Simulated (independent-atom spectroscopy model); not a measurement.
Simulated survey. Each area is atoms × Dirac-Hartree-Slater cross section × dipole angular factor (unpolarised light) × TPP-2M mean free path, with flat transmission and tabulated elemental binding energies, so there are no chemical shifts. The TPP-2M gap parameter is set to 0, which shortens the paths if the solid is an insulator. Listed are full shells bound by more than 14 eV, with kinetic energy above 150 eV and area above 1 % of the strongest (a doublet is listed only if both partners pass the cuts on binding and kinetic energy, and then whole if its stronger partner passes 1 %); Auger lines and the 2s levels of N, O and F are left out, and shallow levels are bands in real solids. Conditions: photon energy 1486.7 eV, 45° between source and analyser; density 6.377 g/cm³.

**Question.** Every element of the compound shows at least one peak. Which elements are present, and in what ratio?

```tsv
binding energy (eV)	relative intensity
15.3	2.7
16.3	1.4
30.5	1.5
51.7	10.1
65.3	4.3
71.2	89.7
74.5	70.4
101.7	4.2
112.0	16.7
113.0	11.5
162.5	14.3
163.6	7.3
230.9	15.9
239.1	23.4
248.7	12.1
314.6	100.0
326.7	9.3
331.6	68.9
519.4	43.2
609.1	14.9
725.4	11.3
```

In this model the signal per atom, relative to the largest, is 0.351 for the peak at 239.1, 1.00 for the peak at 314.6, 0.119 for the peak at 230.9.

**Answer.** Rb₂Pt₃S₄. Assignments: 15.3 Rb 4p3/2, 16.3 Rb 4p1/2, 30.5 Rb 4s, 51.7 Pt 5p3/2, 65.3 Pt 5p1/2, 71.2 Pt 4f7/2, 74.5 Pt 4f5/2, 101.7 Pt 5s, 112.0 Rb 3d5/2, 113.0 Rb 3d3/2, 162.5 S 2p3/2, 163.6 S 2p1/2, 230.9 S 2s, 239.1 Rb 3p3/2, 248.7 Rb 3p1/2, 314.6 Pt 4d5/2, 326.7 Rb 3s, 331.6 Pt 4d3/2, 519.4 Pt 4p3/2, 609.1 Pt 4p1/2, 725.4 Pt 4s. Intensity over signal per atom gives Rb 23.4/0.351 ≈ 67, Pt 100.0/1.00 ≈ 100, S 15.9/0.119 ≈ 130, in the ratio 2 : 3 : 4.
